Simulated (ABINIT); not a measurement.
GaAs:

```xyz
2
Lattice="2.6751 0.0000 0.0000 0.0000 5.2695 0.0000 0.0000 0.0000 2.8221" Properties=species:S:1:pos:R:3 pbc="T T T"
As    0.0000    0.0000    0.0017
Ga    0.0000    2.6347    1.8326
```

Measurements of this composition are mostly on another form, of space group No. 216.

Base run:

| Property | Result |
| --- | --- |
| Program | ABINIT 10.8.3 (patched build) |
| Functional | PBE |
| Potentials or basis | JTH PAW PBE v2.0 |
| Cutoff | 544 eV |
| k mesh | 10 × 5 × 9 |
| Occupations | fermi-dirac, width 0.05 eV |
| Spin | no spin polarisation |

Its results: band gap on the k mesh none (metal or under the smearing width); pressure 0.0 GPa; largest force 0.061 eV/Å.

Question: After a change of settings the same cell gave: band gap on the k mesh none (metal or under the smearing width); pressure 1.7 GPa; largest force 0.050 eV/Å. Which change was it?
A. functional from PBE to PBEsol
B. functional from PBE to BLYP
C. functional from PBE to RPBE
D. functional from PBE to LDA

Answer: C.

RPBE binds less tightly than PBE, so the same cell stands under more pressure.

Caveats: the PAW data sets were made with another functional, which shifts forces and pressure a little (some runs).

Run times: 11 timed runs behind this (inputs of 2 atoms) needed 55 s to 3.8 min of wall time each (median 62 s), on one thread of Arm Neoverse V1. For example: LDA single point, 55 s; PBE single point, 61 s; RPBE single point, 62 s; BLYP single point, 62 s; PBEsol single point, 64 s. Each time covers all that its run computed. The hosts were shared with other jobs.
